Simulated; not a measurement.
# Calculated Sn-119 Mössbauer parameters for K₃SnHF₈

Cell: a COD entry, its atoms then relaxed with PBE in this cell.

Space group C2/c (No. 15); a = 8.7630, b = 14.0700, c = 6.8280 Å, β = 93.08°.

```csv
site,Wyckoff,site symmetry,x,y,z
K1,8f,1,0.2198,0.1006,0.7954
K5,4e,2,0.5000,0.8537,0.7500
Sn,4e,2,0.5000,0.6819,0.2500
H,4b,-1,0.5000,0.0000,0.0000
F11,4e,2,0.5000,0.5403,0.2500
F13,8f,1,0.5411,0.6848,0.5406
F17,8f,1,0.3748,0.0054,0.5368
F21,4e,2,0.5000,0.8237,0.2500
F23,8f,1,0.2207,0.1868,0.1955
```

One atom of each set is listed; the run and its k-mesh use a cell of 26 atoms with edges of 8.29, 8.29, 6.83 Å.

The numbers come from a DFT calculation (PBE, plane waves and PAW, scalar-relativistic, 420 eV cutoff, Γ-centred 3×3×4 k-points, Fermi–Dirac smearing 0.02 eV).

Isomer shifts (against SnO₂) follow from the electron density at the nucleus, δ = α(ρ − ρ₀), with α = 0.099 mm s⁻¹ a₀³ and ρ₀ = 183191.44 a₀⁻³ from a line fitted to 8 measured compounds at this level of theory (rms miss 0.12 mm/s). ΔE_Q = ½eQV_zz(1 + η²/3)^½ with Q = -0.132 b for the 23.9 keV state.

Q: Where do the absorption lines lie?

A: Sn (2 atoms a cell): δ = -0.28, |ΔE_Q| = 0.23 mm/s, a doublet too narrow to resolve, seen as one line at -0.28 mm/s.

Without spin–orbit coupling (the program notes it for Sn) the gradients can shift by some per cent, and by up to a factor of two, as the program warns.

The run behind this (26 atoms in its input) took 6.7 min (wall time) on one thread of Arm Neoverse V2. The command was `dft run input.yaml --threads 1 --pin off --max-ram 3072MiB --backend cpu --events-out ev --progress --plain --runs-dir out`. The host was shared, so the time is rough. The program was a development build.
